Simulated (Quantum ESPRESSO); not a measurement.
# PrZn (Pm-3m) in Quantum ESPRESSO: runs at scaled volumes

Single points of PrZn at other volumes, in PBE.

All numbers are computed with Quantum ESPRESSO 7.5; they aren't measurements. Logs are shortened: lines on timing, memory, paths and dates and some standing lists are left out, and cuts for length are marked.

### Step 1. The crystal as given

The structure is cubic, space group Pm-3m (No. 221). Conventional cell: a = 3.692 Å, b = 3.692 Å, c = 3.692 Å, α = 90.00°, β = 90.00°, γ = 90.00°. Pr (site symmetry m-3m) is surrounded by 8 Zn at 3.20 Å. Around Zn (site symmetry m-3m) lie 8 Pr at 3.20 Å.

### Step 2. Single point, PBE, collinear spin, ferromagnetic start, 23.65 Å³/atom

File pw.in:

```
&CONTROL
  calculation = 'scf'
  prefix = 'pwscf'
  outdir = './tmp'
  pseudo_dir = './pseudo'
  tprnfor = .true.
  tstress = .true.
  disk_io = 'nowf'
/
&SYSTEM
  ibrav = 0
  nat = 2
  ntyp = 2
  ecutwfc = 55
  ecutrho = 440
  nbnd = 27
  occupations = 'smearing'
  smearing = 'fd'
  degauss = 0.00367493
  nspin = 2
  starting_magnetization(1) = 0.1538
  starting_magnetization(2) = 0
/
&ELECTRONS
  conv_thr = 4d-10
  electron_maxstep = 120
  mixing_beta = 0.3
/
ATOMIC_SPECIES
Pr   140.9077 Pr.paw.z_13.atompaw.wentzcovitch.v1.2.upf
Zn    65.3800 Zn_pbe_v1.uspp.F.UPF
CELL_PARAMETERS angstrom
   3.6166319134    0.0000000000    0.0000000000
   0.0000000000    3.6166319134    0.0000000000
   0.0000000000    0.0000000000    3.6166319134
ATOMIC_POSITIONS crystal
Pr     0.0000000000    0.0000000000    0.0000000000
Zn     0.5000000000    0.5000000000    0.5000000000
K_POINTS automatic
7 7 7 0 0 0
```

Potentials or basis: SSSP 1.3 efficiency PBE.

On the command line:

```console
> OMP_NUM_THREADS=1 pw.x -in pw.in > pw.out
```

pw.out:

```text
This program is part of the open-source Quantum ESPRESSO suite
     for quantum simulation of materials; please cite
         "P. Giannozzi et al., J. Phys.:Condens. Matter 21 395502 (2009);
         "P. Giannozzi et al., J. Phys.:Condens. Matter 29 465901 (2017);
         "P. Giannozzi et al., J. Chem. Phys. 152 154105 (2020);
     in publications or presentations arising from this work. More details at

     file Pr.paw.z_13.atompaw.wentzcovitch.v1.2.upf: wavefunction(s)  6S 0P 5D 0D 0F renormalized
     Message from routine setup:
     using ibrav=0 with symmetry is DISCOURAGED, use correct ibrav instead

     G-vector sticks info
     --------------------
     sticks:   dense  smooth     PW     G-vecs:    dense   smooth      PW
     Sum        1633     821    241                49557    17557    2897

     Using Slab Decomposition

     bravais-lattice index     =            0
     lattice parameter (alat)  =       6.8344  a.u.
     unit-cell volume          =     319.2343 (a.u.)^3
     number of atoms/cell      =            2
     number of atomic types    =            2
     number of electrons       =        33.00
     number of Kohn-Sham states=           27
     kinetic-energy cutoff     =      55.0000  Ry
     charge density cutoff     =     440.0000  Ry
     scf convergence threshold =      4.0E-10
     mixing beta               =       0.3000
     number of iterations used =            8  plain     mixing
     Exchange-correlation= SLA  PW   PBE  PBE
                           (   1   4   3   4   0   0   0)

     celldm(1)=   6.834444  celldm(2)=   0.000000  celldm(3)=   0.000000
     celldm(4)=   0.000000  celldm(5)=   0.000000  celldm(6)=   0.000000

     crystal axes: (cart. coord. in units of alat)
               a(1) = (   1.000000   0.000000   0.000000 )
               a(2) = (   0.000000   1.000000   0.000000 )
               a(3) = (   0.000000   0.000000   1.000000 )

     reciprocal axes: (cart. coord. in units 2 pi/alat)
               b(1) = (  1.000000  0.000000  0.000000 )
               b(2) = (  0.000000  1.000000  0.000000 )
               b(3) = (  0.000000  0.000000  1.000000 )

     PseudoPot. # 1 for Pr read from file:
     Pr.paw.z_13.atompaw.wentzcovitch.v1.2.upf
     Pseudo is Projector augmented-wave + core cor, Zval = 13.0
     Generated using ATOMPAW code
     Shape of augmentation charge: BESSEL
     Using radial grid of 1103 points,  8 beta functions with:
                l(1) =   0
                l(2) =   0
                l(3) =   1
                l(4) =   1
                l(5) =   2
                l(6) =   2
                l(7) =   3
                l(8) =   3
     Q(r) pseudized with 0 coefficients

     PseudoPot. # 2 for Zn read from file:
     Zn_pbe_v1.uspp.F.UPF
     Pseudo is Ultrasoft, Zval = 20.0
     Generated by new atomic code, or converted to UPF format
     Using radial grid of  943 points,  6 beta functions with:
                l(1) =   0
                l(2) =   0
                l(3) =   1
                l(4) =   1
                l(5) =   2
                l(6) =   2
     Q(r) pseudized with  8 coefficients,  rinner =    1.100   1.100   1.100
                                                       1.100   1.100

     atomic species   valence    mass     pseudopotential
     Pr               13.00   140.90770     Pr( 1.00)
     Zn               20.00    65.38000     Zn( 1.00)

     Starting magnetic structure
     atomic species   magnetization
     Pr              0.154
     Zn              0.000

     48 Sym. Ops., with inversion, found

   Cartesian axes

     site n.     atom                  positions (alat units)
         1        Pr     tau(   1) = (   0.0000000   0.0000000   0.0000000  )
         2        Zn     tau(   2) = (   0.5000000   0.5000000   0.5000000  )

     number of k points=    20  Fermi-Dirac smearing, width (Ry)=  0.0037
                       cart. coord. in units 2pi/alat
        k(    1) = (   0.0000000   0.0000000   0.0000000), wk =   0.0029155
        k(    2) = (   0.0000000   0.0000000   0.1428571), wk =   0.0174927
        k(    3) = (   0.0000000   0.0000000   0.2857143), wk =   0.0174927
        k(    4) = (   0.0000000   0.0000000   0.4285714), wk =   0.0174927
        k(    5) = (   0.0000000   0.1428571   0.1428571), wk =   0.0349854
        k(    6) = (   0.0000000   0.1428571   0.2857143), wk =   0.0699708
[... 12 lines left out ...]
        k(   19) = (   0.2857143   0.4285714   0.4285714), wk =   0.0699708
        k(   20) = (   0.4285714   0.4285714   0.4285714), wk =   0.0233236

     Dense  grid:    49557 G-vectors     FFT dimensions: (  45,  45,  45)

     Smooth grid:    17557 G-vectors     FFT dimensions: (  36,  36,  36)

     Generating pointlists ...
     new r_m :   0.3572 (alat units)  2.4415 (a.u.) for type    1
     new r_m :   0.3572 (alat units)  2.4415 (a.u.) for type    2

     Initial potential from superposition of free atoms

     starting charge      32.9924, renormalised to      33.0000
     Starting wfcs are   45 randomized atomic wfcs

     Self-consistent Calculation

     iteration #  1     ecut=    55.00 Ry     beta= 0.30
     Davidson diagonalization with overlap
     ethr =  1.00E-02,  avg # of iterations =  2.1

     total energy              =    -969.77845496 Ry
     estimated scf accuracy    <       0.35146446 Ry

     total magnetization       =     2.94 Bohr mag/cell
     absolute magnetization    =     2.94 Bohr mag/cell

     iteration #  2     ecut=    55.00 Ry     beta= 0.30
     Davidson diagonalization with overlap
     ethr =  1.07E-03,  avg # of iterations =  2.6

     total energy              =    -969.78724502 Ry
     estimated scf accuracy    <       1.68292689 Ry

     total magnetization       =     0.86 Bohr mag/cell
     absolute magnetization    =     0.86 Bohr mag/cell

     iteration #  3     ecut=    55.00 Ry     beta= 0.30
     Davidson diagonalization with overlap
     ethr =  1.07E-03,  avg # of iterations =  1.7

     total energy              =    -969.91610239 Ry
     estimated scf accuracy    <       0.03258947 Ry

     total magnetization       =     2.59 Bohr mag/cell
     absolute magnetization    =     2.59 Bohr mag/cell
[... 125 lines left out ...]
     total energy              =    -969.93117038 Ry
     estimated scf accuracy    <       0.00000002 Ry

     total magnetization       =     2.64 Bohr mag/cell
     absolute magnetization    =     2.64 Bohr mag/cell

     iteration # 17     ecut=    55.00 Ry     beta= 0.30
     Davidson diagonalization with overlap
     ethr =  5.26E-11,  avg # of iterations =  2.5

     total energy              =    -969.93117041 Ry
     estimated scf accuracy    <          7.3E-10 Ry

     total magnetization       =     2.64 Bohr mag/cell
     absolute magnetization    =     2.64 Bohr mag/cell

     iteration # 18     ecut=    55.00 Ry     beta= 0.30
     Davidson diagonalization with overlap
     ethr =  2.22E-12,  avg # of iterations =  3.9

     Magnetic moment per site  (integrated on atomic sphere of radius R)
     atom   1 (R=0.357)  charge= 10.5927  magn=  2.2618
     atom   2 (R=0.357)  charge= 19.5190  magn=  0.0601

     End of self-consistent calculation

 ------ SPIN UP ------------

          k = 0.0000 0.0000 0.0000 (  2205 PWs)   bands (ev):

  -113.1942 -67.3385 -67.3385 -67.3385 -23.2605  -4.9294  -4.9294  -4.9294
     5.7381   5.7381   5.9441   5.9441   5.9441   6.2968  12.2743  12.2743
    12.7134  12.7908  12.7908  12.7908  13.2792  13.2792  13.2792  17.6457
    17.6457  17.6457  18.2860

          k = 0.0000 0.0000 0.1429 (  2200 PWs)   bands (ev):

  -113.1942 -67.3385 -67.3385 -67.3385 -23.2481  -5.1029  -4.9153  -4.9153
     5.7511   5.7837   5.9431   5.9431   5.9468   6.6458  12.3424  12.4029
    12.7090  12.7101  12.8095  12.8095  13.2640  13.2954  13.2954  16.2657
    16.2657  17.4966  17.6815

          k = 0.0000 0.0000 0.2857 (  2184 PWs)   bands (ev):

  -113.1942 -67.3386 -67.3384 -67.3384 -23.2201  -5.4679  -4.8834  -4.8834
     5.7802   5.8814   5.9420   5.9420   5.9530   7.5651  11.8784  12.5197
    12.6992  12.7094  12.8692  12.8692  13.2147  13.3382  13.3382  14.9509
    14.9509  17.4485  17.7639

          k = 0.0000 0.0000 0.4286 (  2184 PWs)   bands (ev):

  -113.1942 -67.3387 -67.3384 -67.3384 -23.1975  -5.7396  -4.8575  -4.8575
     5.8035   5.9420   5.9420   5.9549   5.9579   8.8446  10.4508  12.6915
    12.7095  12.7635  12.9547  12.9547  13.1381  13.4020  13.4020  14.1514
    14.1514  17.8322  18.9477

          k = 0.0000 0.1429 0.1429 (  2185 PWs)   bands (ev):
[... 90 lines left out ...]
          k = 0.2857 0.2857 0.4286 (  2205 PWs)   bands (ev):

  -113.1942 -67.3386 -67.3386 -67.3386 -23.1212  -5.5703  -5.2921  -5.2724
     5.8378   5.8877   5.9229   5.9504   6.0193   9.0656  11.5342  11.5915
    12.4618  12.7911  12.7917  12.7971  13.4463  13.5457  13.5803  15.4992
    15.5969  16.5426  17.3437

          k = 0.2857 0.4286 0.4286 (  2222 PWs)   bands (ev):

  -113.1942 -67.3387 -67.3387 -67.3386 -23.0999  -5.5292  -5.5236  -5.2472
     5.8579   5.8967   5.9106   5.9718   6.0562   9.2034  11.2387  11.3540
    12.3078  12.8005  12.8025  12.8196  13.4741  13.5250  13.5476  15.3347
    15.7352  17.6944  17.7805

          k = 0.4286 0.4286 0.4286 (  2236 PWs)   bands (ev):

  -113.1942 -67.3387 -67.3387 -67.3387 -23.0789  -5.4919  -5.4862  -5.4862
     5.8989   5.9249   5.9249   6.0555   6.0555   9.8424  10.7237  10.7237
    11.8331  12.8072  12.8072  12.8131  13.4779  13.5013  13.5013  14.1980
    18.1482  18.1482  18.6557

 ------ SPIN DOWN ----------

          k = 0.0000 0.0000 0.0000 (  2205 PWs)   bands (ev):

  -113.1753 -67.3210 -67.3210 -67.3210 -22.1925  -4.0631  -4.0631  -4.0631
     5.7734   5.7734   5.9599   5.9599   5.9599   6.5858  12.9645  12.9645
    14.2390  14.2390  14.2390  14.3571  14.3571  14.3571  15.0989  18.2510
    18.2510  18.2510  18.6696

          k = 0.0000 0.0000 0.1429 (  2200 PWs)   bands (ev):

  -113.1753 -67.3210 -67.3210 -67.3210 -22.1796  -4.2436  -4.0483  -4.0483
     5.7844   5.8168   5.9597   5.9597   5.9628   6.9364  13.0443  13.0459
    14.2189  14.2409  14.2546  14.2546  14.3630  14.3630  15.0904  16.8222
    16.8222  18.0088  18.2905

          k = 0.0000 0.0000 0.2857 (  2184 PWs)   bands (ev):

  -113.1753 -67.3211 -67.3209 -67.3209 -22.1503  -4.6217  -4.0147  -4.0147
     5.8091   5.9103   5.9601   5.9601   5.9693   7.8586  12.3671  13.2535
    14.1545  14.2655  14.2918  14.2918  14.3833  14.3833  15.0716  15.5628
    15.5628  18.1101  18.3809

          k = 0.0000 0.0000 0.4286 (  2184 PWs)   bands (ev):

  -113.1753 -67.3212 -67.3209 -67.3209 -22.1266  -4.9022  -3.9875  -3.9875
     5.8289   5.9613   5.9613   5.9744   5.9814   9.1278  10.8601  13.4785
    14.0580  14.3316  14.3316  14.3996  14.4355  14.4355  14.8272  14.8272
    15.0569  18.4553  19.5904

          k = 0.0000 0.1429 0.1429 (  2185 PWs)   bands (ev):
[... 90 lines left out ...]
          k = 0.2857 0.2857 0.4286 (  2205 PWs)   bands (ev):

  -113.1753 -67.3212 -67.3211 -67.3211 -22.0473  -4.7173  -4.4310  -4.4094
     5.8622   5.9101   5.9456   5.9737   6.0409   9.3052  11.9146  11.9808
    14.3170  14.3844  14.4353  14.4392  14.4943  14.5045  14.5595  16.3124
    16.3365  17.1736  17.9167

          k = 0.2857 0.4286 0.4286 (  2222 PWs)   bands (ev):

  -113.1753 -67.3212 -67.3212 -67.3211 -22.0252  -4.6728  -4.6665  -4.3826
     5.8828   5.9195   5.9343   5.9953   6.0758   9.4532  11.6039  11.7226
    13.8856  14.4453  14.4467  14.4647  14.4688  14.4949  14.5177  16.3249
    16.5262  18.3554  18.3849

          k = 0.4286 0.4286 0.4286 (  2236 PWs)   bands (ev):

  -113.1753 -67.3212 -67.3212 -67.3212 -22.0034  -4.6327  -4.6265  -4.6265
     5.9230   5.9484   5.9484   6.0750   6.0750  10.1338  11.0717  11.0717
    12.7012  14.4570  14.4722  14.4722  14.4872  14.4873  14.4873  15.8737
    18.8686  18.8686  19.2947

     the Fermi energy is    12.7658 ev

!    total energy              =    -969.93117041 Ry
     estimated scf accuracy    <          1.5E-10 Ry
     smearing contrib. (-TS)   =      -0.00744136 Ry
     internal energy E=F+TS    =    -969.92372905 Ry

     The total energy is F=E-TS. E is the sum of the following terms:
     one-electron contribution =    -432.82608641 Ry
     hartree contribution      =     233.97352711 Ry
     xc contribution           =     -54.33139289 Ry
     ewald contribution        =    -297.23398520 Ry
     one-center paw contrib.   =    -419.50579167 Ry

     total magnetization       =     2.64 Bohr mag/cell
     absolute magnetization    =     2.64 Bohr mag/cell

     convergence has been achieved in  18 iterations

     Forces acting on atoms (cartesian axes, Ry/au):

     atom    1 type  1   force =     0.00000000    0.00000000    0.00000000
     atom    2 type  2   force =     0.00000000    0.00000000    0.00000000

     Total force =     0.000000     Total SCF correction =     0.000000

     Computing stress (Cartesian axis) and pressure

          total   stress  (Ry/bohr**3)                   (kbar)     P=       24.81
   0.00016863   0.00000000   0.00000000           24.81        0.00        0.00
   0.00000000   0.00016863   0.00000000            0.00       24.81        0.00
   0.00000000   0.00000000   0.00016863            0.00        0.00       24.81

=------------------------------------------------------------------------------=
   JOB DONE.
=------------------------------------------------------------------------------=
```

Wall time 2 min (1 thread of Intel Xeon Platinum 8375C at 2.90GHz (Ice Lake), shared host); peak memory 0.55 GiB.

What came out:

```yaml
Free_energy: -13196.5859 eV
Pressure: 2.5 GPa
Band_gap_on_the_k_mesh: none (metal or under the smearing width)
Net_moment: 2.64 μB per cell
Absolute_moment: 2.64 μB per cell
Site_moments: Pr +2.26; Zn +0.06 μB
Valence_electrons_inside_the_program's_atomic_spheres: Pr 10.59; Zn 19.52
```

Caveat: the magnetic or orbital state may not be the lowest; spin-orbit coupling is left out, which moves the levels of the heavy elements; without U or exact exchange the f levels are misplaced, which can close gaps and shift moments and volumes.

### Step 3. Single point, PBE, collinear spin, ferromagnetic start, 24.16 Å³/atom

pw.in: that of step 2 with these lines changed.

```diff
@@ -32,5 +32,5 @@
 CELL_PARAMETERS angstrom
-   3.6166319134    0.0000000000    0.0000000000
-   0.0000000000    3.6166319134    0.0000000000
-   0.0000000000    0.0000000000    3.6166319134
+   3.6421019914    0.0000000000    0.0000000000
+   0.0000000000    3.6421019914    0.0000000000
+   0.0000000000    0.0000000000    3.6421019914
 ATOMIC_POSITIONS crystal
```

Potentials or basis: SSSP 1.3 efficiency PBE.

On the command line:

```console
> OMP_NUM_THREADS=1 pw.x -in pw.in > pw.out
```

Wall time 3.1 min (1 thread of Intel Xeon Platinum 8375C at 2.90GHz (Ice Lake), shared host); peak memory 0.57 GiB.

It converged, with:

```yaml
Free_energy: -13196.5985 eV
Pressure: 1.4 GPa
Band_gap_on_the_k_mesh: none (metal or under the smearing width)
Net_moment: 2.65 μB per cell
Absolute_moment: 2.66 μB per cell
Site_moments: Pr +2.28; Zn +0.06 μB
Valence_electrons_inside_the_program's_atomic_spheres: Pr 10.62; Zn 19.53
```

Caveat: the magnetic or orbital state may not be the lowest; spin-orbit coupling is left out, which moves the levels of the heavy elements; without U or exact exchange the f levels are misplaced, which can close gaps and shift moments and volumes.
